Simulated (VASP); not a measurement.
# AlGaN2 (P-4m2) in VASP: a series of runs, part 2 of 2

VASP 6.6.1.

### Step 3. Relaxation of cell and atoms, PBE

This run uses another cell than the first one, of 10.91 Å³/atom, 0.974 times its volume.

The input, INCAR:

```
ALGO = Normal
EDIFF = 1E-6
EDIFFG = -0.005
ENCUT = 600
GGA = PE
IBRION = 2
ISIF = 3
ISMEAR = 0
LASPH = T
LCHARG = F
LREAL = F
LWAVE = F
NELM = 80
NSW = 100
PREC = Accurate
SIGMA = 0.02
```

The input, KPOINTS:

```
k-points
0
Gamma
  8 8 6
```

The input, POSCAR:

```
AlGaN2
1.0
    3.1408770487      0.0000000000      0.0000000000
    0.0000000000      3.1408770487      0.0000000000
    0.0000000000      0.0000000000      4.4238379400
Al Ga N
1 1 2
Direct
    0.5000000000      0.5000000000      0.5000000000
    0.0000000000      0.0000000000      0.0000000000
    0.5000000000      0.0000000000      0.7382648100
    0.0000000000      0.5000000000      0.2617351900
```

Potentials or basis: VASP PAW PBE potentials, release 64 (Al, Ga_d, N).

On the command line:

```console
> cat potpaw_PBE.64/Al/POTCAR potpaw_PBE.64/Ga_d/POTCAR potpaw_PBE.64/N/POTCAR > POTCAR
> mpirun -np 1 vasp_std > vasp.out
```

OUTCAR:

```text
EDIFF = 1E-6
   EDIFFG = -0.005
   ENCUT = 600
   GGA = PE
   IBRION = 2
   ISIF = 3
   ISMEAR = 0
   LASPH = T
   LREAL = F
   NELM = 80
   NSW = 100
   PREC = Accurate

 ion  position               nearest neighbor table
   1  0.500  0.500  0.500-   3 1.89   4 1.89   3 1.89   4 1.89   2 3.13   2 3.13   2 3.13   2 3.13
                             2 3.13   2 3.13   2 3.13   2 3.13
   2  0.000  0.000  0.000-   3 1.95   4 1.95   4 1.95   3 1.95   1 3.13   1 3.13   1 3.13   1 3.13
                             1 3.13   1 3.13   1 3.13   1 3.13
   3  0.500  0.000  0.738-   1 1.89   1 1.89   2 1.95   2 1.95
   4  0.000  0.500  0.262-   1 1.89   1 1.89   2 1.95   2 1.95

  LATTYP: Found a simple tetragonal cell.
 ALAT       =     3.1408770487
 C/A-ratio  =     1.4084721788

  Lattice vectors:

 A1 = (   3.1408770487,   0.0000000000,   0.0000000000)
 A2 = (   0.0000000000,   3.1408770487,   0.0000000000)
 A3 = (   0.0000000000,   0.0000000000,   4.4238379400)
[... 420 lines left out ...]

 E-fermi :   5.5044     XC(G=0): -11.2088

 val. band max:        5.3928664982   @ k =   0.0000   0.0000   0.0000
 cond. band min:       8.0527578350   @ k =   0.0000   0.0000   0.0000
 fundamental gap:      2.6598913368
 Fermi energy:         5.5043987040

 k-point     1 :       0.0000    0.0000    0.0000
  band No.  band energies     occupation
      1      -9.9283      2.00000
      2      -8.5980      2.00000
      3      -7.5918      2.00000
      4      -7.5918      2.00000
      5      -7.5460      2.00000
      6      -7.4093      2.00000
[... 457 lines left out ...]
      4      -7.4973      2.00000
      5      -7.4922      2.00000
      6      -6.8253      2.00000
[... 9 lines left out ...]
     16      13.2954      0.00000
     17      13.9643      0.00000

 [... further k-points ...]

------------------------ aborting loop because EDIFF is reached ----------------------------------------

  FORCE on cell =-STRESS in cart. coord.  units (eV):
  Direction    XX          YY          ZZ          XY          YZ          ZX
  --------------------------------------------------------------------------------------
  -------------------------------------------------------------------------------------
  Total       -0.0037179     -0.0037179      0.0007417      0.0000000      0.0000000     -0.0000000
  in kB       -0.1331086     -0.1331086      0.0265554      0.0000000      0.0000000     -0.0000000
  external PRESSURE =      -0.0798873 kB  Pullay stress =       0.0000000 kB
[... 19 lines left out ...]
  FREE ENERGIE OF THE ION-ELECTRON SYSTEM (eV)
  ---------------------------------------------------
  free  energy   TOTEN  =       -26.9933397869 eV

  energy  without entropy=      -26.9933397869  energy(sigma->0) =      -26.99333979

 reached required accuracy - stopping structural energy minimisation
```

OSZICAR:

```text
N       E                     dE             d eps       ncg     rms          rms(c)
DAV:   1     0.180660518427E+03    0.18066E+03   -0.14718E+04  2152   0.245E+03
DAV:   2    -0.129073781588E+02   -0.19357E+03   -0.18795E+03  2392   0.436E+02
DAV:   3    -0.310696545377E+02   -0.18162E+02   -0.18032E+02  2545   0.125E+02
[... 52 lines left out ...]
       N       E                     dE             d eps       ncg     rms          rms(c)
DAV:   1    -0.269933486302E+02   -0.10412E-04   -0.28207E-04  2903   0.321E-01    0.179E-02
DAV:   2    -0.269933414199E+02    0.72103E-05   -0.20034E-05  2628   0.128E-01    0.763E-03
DAV:   3    -0.269933400176E+02    0.14024E-05   -0.22585E-06  1452   0.536E-02    0.246E-03
DAV:   4    -0.269933397869E+02    0.23068E-06   -0.98503E-07  1066   0.108E-02
   7 F= -.26993340E+02 E0= -.26993340E+02  d E =-.132647E-04
```

Run time: 1.9 min. Hardware: 1 thread of AMD EPYC 9R45 (Zen 5), shared host; peak memory 0.19 GiB.

What came out:

```
Free energy                            : -26.9933 eV
Relaxed volume                         : 11.19 Å³/atom
Relaxed cell                           : a = 3.167 Å, b = 3.167 Å, c = 4.461 Å, α = 90.00°, β = 90.00°, γ = 90.00°
Space group after relaxing (to 0.05 Å) : P-4m2 (No. 115)
Energy gained by relaxing              : 4.1 meV/atom
Ionic steps                            : 7
Pressure after relaxing                : 0.0 GPa
Band gap on the k mesh                 : 2.66 eV, direct
```

Forces in eV/Å, atoms in the order of the input:
```
Al   0.000  0.000  0.000
Ga   0.000  0.000  0.000
N    0.000  0.000 -0.002
N    0.000  0.000  0.002
```

The path:
| step | energy change (eV) | largest force (eV/Å) | pressure (GPa) | volume (Å³) |
| --- | --- | --- | --- | --- |
| 1 | 0.0000 | 0.0187 | 4.83 | 43.64 |
| 2 | -0.0043 | 0.0051 | -5.05 | 45.75 |
| 3 | -0.0164 | 0.0106 | -0.24 | 44.81 |
| 4 | -0.0164 | 0.0118 | 0.03 | 44.76 |
| 5 | -0.0164 | 0.0113 | -0.09 | 44.78 |
| 6 | -0.0164 | 0.0006 | 0.08 | 44.74 |
| 7 | -0.0164 | 0.0025 | -0.01 | 44.75 |

Final structure:
```xyz
4
Lattice="3.1673 0.0000 0.0000 0.0000 3.1673 0.0000 0.0000 0.0000 4.4611" Properties=species:S:1:pos:R:3 pbc="T T T"
Al    1.5836    1.5836    2.2305
Ga    0.0000    0.0000    4.4611
N     1.5836    0.0000    3.2926
N     0.0000    1.5836    1.1685
```

### Step 4. Single point, PBE

This run uses another cell than the first one, of 9.86 Å³/atom, 0.880 times its volume.

The input, INCAR:

```
PREC = Accurate ; ENCUT = 520
EDIFF = 1E-7 ; ISMEAR = 0
SIGMA = 0.02 ; LREAL = F
LASPH = T ; NELM = 60
ALGO = Normal ; ISIF = 2
LWAVE = F ; LCHARG = F
GGA = PE ; NBANDS = 21
```

The input, KPOINTS:

```
regular mesh
0
Gamma
  8 8 6
```

The input, POSCAR:

```
AlGaN2
1.0
    3.0397717565      0.0000000000      0.0000000000
    0.0000000000      3.0397717565      0.0000000000
    0.0000000000      0.0000000000      4.2666461644
Al Ga N
1 1 2
Direct
    0.5000000000      0.5000000000      0.5000000000
    0.0000000000      0.0000000000      0.0000000000
    0.5000000000      0.0000000000      0.7380246887
    0.0000000000      0.5000000000      0.2619753113
```

On the command line:

```console
> cat potpaw_PBE.64/Al/POTCAR potpaw_PBE.64/Ga_d/POTCAR potpaw_PBE.64/N/POTCAR > POTCAR
> mpirun -np 1 vasp_std > vasp.out
```

Wall time 23 s (1 thread of AMD EPYC 9R45 (Zen 5), shared host); peak memory 0.15 GiB.

The run converged. Its results:

| Quantity | Value |
| --- | --- |
| Free energy | -26.5352 eV |
| Pressure | 30.2 GPa |
| Band gap on the k mesh | 3.37 eV, indirect (least direct gap 3.61 eV) |

Forces in eV/Å, atoms in the order of the input:
```
Al   0.000  0.000  0.000
Ga   0.000  0.000  0.000
N    0.000  0.000 -0.002
N    0.000  0.000  0.002
```

Levels at points of the mesh, in eV from the valence-band top:
```
           k point  band 9  band 10  band 11  band 12  band 13  band 14  band 15  band 16  band 17  band 18
(0.00, 0.00, 0.00)   -2.59    -2.59    -0.30     0.00     0.00     3.61     3.69     8.18    12.10    12.10
(0.50, 0.00, 0.00)   -4.71    -3.21    -3.08    -1.11    -0.76     7.49     7.95     8.53     9.15    11.10
(0.50, 0.50, 0.00)   -5.26    -2.50    -2.49    -2.49    -2.49     3.37     3.37     6.97     9.31    13.54
(0.00, 0.00, 0.50)   -2.55    -1.77    -1.77    -1.07    -1.07     5.70     5.89     8.86     9.92    11.67
(0.50, 0.00, 0.50)   -6.73    -1.09    -0.96    -0.62    -0.61     6.04     7.35     9.76    10.10    10.73
(0.50, 0.50, 0.50)   -4.62    -4.45    -3.60    -3.60    -3.56     6.46     6.46     9.99    11.35    12.04
```

Caveat: the pressure on the cell as given is tens of GPa. A k mesh can miss the band edges.

### Step 5. The runs side by side

```tsv
task	cell	cutoff (eV)	gap on the mesh (eV)	pressure (GPa)
single point	P-4m2, 11.2 Å³/atom	520	2.65	-0.1
relaxation of cell and atoms	relaxed	600	2.66	0.0
single point	P-4m2, 9.86 Å³/atom	520	3.37	30.2
```

Alike in all rows: level PBE; potentials or basis VASP PAW PBE potentials, release 64 (Al, Ga_d, N); no spin polarisation; k mesh 8 × 8 × 6; smearing gaussian 0.02 eV.

Caveats: the pressure on the cell as given is tens of GPa (some runs).

Total energies depend on the potentials used, so only differences within one code and one set of settings carry meaning.
